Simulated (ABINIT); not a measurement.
Write the native input for ABINIT 10.8.3 (patched build) that does the following.

* Task: equation of state
* Functional: LDA
* Potentials or basis: JTH PAW LDA v2.0
* Cutoff: 599 eV
* k mesh: 7 × 7 × 7
* Occupations: fermi-dirac, width 0.05 eV
* Spin: no spin polarisation
* Fine-grid cutoff: 1197.3 eV

Crystal: PbSe.

```
Pb Se
1.0
     3.78432    0.00000    0.00000
     0.00000    3.78432    0.00000
     0.00000    0.00000    3.78432
Pb Se
1 1
Direct
  0.00000 0.00000 0.00000
  0.50000 0.50000 0.50000
```

Measurements of this composition are mostly on another form, of space group No. 225.

One way to write it, as run:

run.abi

```
# Datasets: one volume each
ndtset 7
getwfk -1
scalecart1 3*0.9795861087
scalecart2 3*0.9864848297
scalecart3 3*0.9932883884
scalecart4 3*1.0000000000
scalecart5 3*1.0066227096
scalecart6 3*1.0131594038
scalecart7 3*1.0196128224

# Pseudopotentials
pp_dirpath "./"
pseudos "Pb.LDA_PW-JTH.xml, Se.LDA_PW-JTH.xml"

# Structure
acell 7.1513321474 7.1513321474 7.1513321474
rprim
     1.0000000000     0.0000000000     0.0000000000
     0.0000000000     1.0000000000     0.0000000000
     0.0000000000     0.0000000000     1.0000000000
ntypat 2
znucl 82 34
natom 2
typat 1 2
xred
     0.0000000000     0.0000000000     0.0000000000
     0.5000000000     0.5000000000     0.5000000000

# Plane-wave basis
ecut 598.650497 eV
pawecutdg 44.0

# k points
kptopt 1
ngkpt 7 7 7
nshiftk 1
shiftk 0.0 0.0 0.0

# Exchange and correlation
ixc 7

# Bands and occupations
nband 14
occopt 3
tsmear 0.00183747

# SCF cycle
nstep 100
tolvrs 1.0e-9

# Output
iomode 3
prtwf 1
prtden 0
prteig 0
prtebands 0
enunit 2
```

Potentials or basis: JTH PAW LDA v2.0.

Command:

```bash
$ abinit run.abi > log 2>&1
```

Results of the run:

```
Equilibrium volume : 24.69 Å³/atom (rough: see the caveat)
Bulk modulus       : 64 GPa (rough)
```

Caveat: pressures at fixed basis lie under the slope of the energies; the minimum lies near or beyond the end of the volumes run.

It took 110 s on 1 thread of AMD EPYC 7R43 64-Core Processor (Zen 3) (shared host), peak memory 0.13 GiB.
